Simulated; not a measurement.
# Cd2SeS: an axial (c/a) deformation path

The task here is to estimate one member of a computed series from the others.

Computed with an electronic-structure code (DFT PBE, scalar-relativistic, plane waves, PAW, unless a step's input says otherwise).

### The system as given

The structure is trigonal, space group P3m1 (No. 156). The conventional cell has a = 4.298 Å, b = 4.298 Å, c = 7.008 Å, α = 90.00°, β = 90.00°, γ = 120.00°. Cd (site symmetry 3m) is surrounded by 1 S at 2.58 Å and 3 Se at 2.66 Å. Around Cd (site symmetry 3m) lie 3 S at 2.60 Å and 1 Se at 2.69 Å. Around Se (site symmetry 3m) lie 4 Cd at 2.66 to 2.69 Å. Around S (site symmetry 3m) lie 4 Cd at 2.58 to 2.60 Å.

Coordinates:

```
Cd Se S
1.0
     4.29765    0.00000    0.00000
    -2.14883    3.72188    0.00000
     0.00000    0.00000    7.00787
Cd Se S
2 1 1
Direct
  0.00000 0.00000 0.49023
  0.33333 0.66667 0.00964
  0.33333 0.66667 0.62575
  0.00000 0.00000 0.12238
```

It goes back to an entry of the Materials Project, which need not be the stable form.

No relaxation comes first: the listed cell is the starting point.

Set-up of the first run:

At fixed volume and fractional coordinates, lengths along (0.000, 0.000, 1.000) are scaled against those across it; ρ is that ratio over its starting value.

input.yaml

```yaml
crystal:
  lattice:
    - [4.5368906492, 0.0, 0.0]
    - [-2.2684453246, 3.9290625564, 0.0]
    - [0.0, 0.0, 6.28828437]
  atoms:
    - { symbol: Cd, position: [0.0, 0.0, 0.490227] }
    - { symbol: Cd, position: [0.3333333333, 0.6666666667, 0.009644] }
    - { symbol: Se, position: [0.3333333333, 0.6666666667, 0.625746] }
    - { symbol: S, position: [0.0, 0.0, 0.122382] }
basis:
  ecutwfc: 420
kpoints:
  mp_grid: { grid: [9, 9, 4] }
hamiltonian:
  xc: pbe
scf:
  occupations: { method: gaussian, width: 0.05 }
output:
  forces: true
  stress: true
  eigenvalues: true
```

Among the steps run: At ρ = 0.850; Point ρ = 1.200; Point ρ = 0.920; ρ = 1.100; Point ρ = 0.960.

One table of the session follows, with a row left open; its other results are not shown here.

It belongs to the step «The scan collected». Collected from the runs (energy zero: the undisturbed cell):

```
    ρ  ΔE (meV/atom)  pressure (GPa)  gap on the mesh (eV)
0.850          149.2             2.3                  0.88
0.920           36.0             0.4                  0.80
0.960              ?               ?                     ?
1.000            0.0            -0.3                  0.68
1.100           37.9             0.4                  0.52
1.200          127.4             2.0                  0.29
```

Q: Estimate the row for ρ = 0.960 from the others.

Worked estimate for «ΔE (meV/atom)». A straight line through the neighbours (0.920, 36.0) and (1.000, 0.0) gives 36.0 + (0.0 − 36.0) × (0.960 − 0.920) / (1.000 − 0.920) = 18.0; a parabola fitted to 4 rows on both sides gives 9.2.

The run gave: ΔE (meV/atom): 8.3; pressure (GPa): -0.1; gap on the mesh (eV): 0.75. In «ΔE (meV/atom)» the line misses by +9.7 and the parabola by +0.9.

Time and hardware: 5 of the runs behind this (PBE single point; inputs of 4 atoms) needed 11 to 14 s of wall time each (median 14 s), on one thread (processor not recorded). The program was a development build.
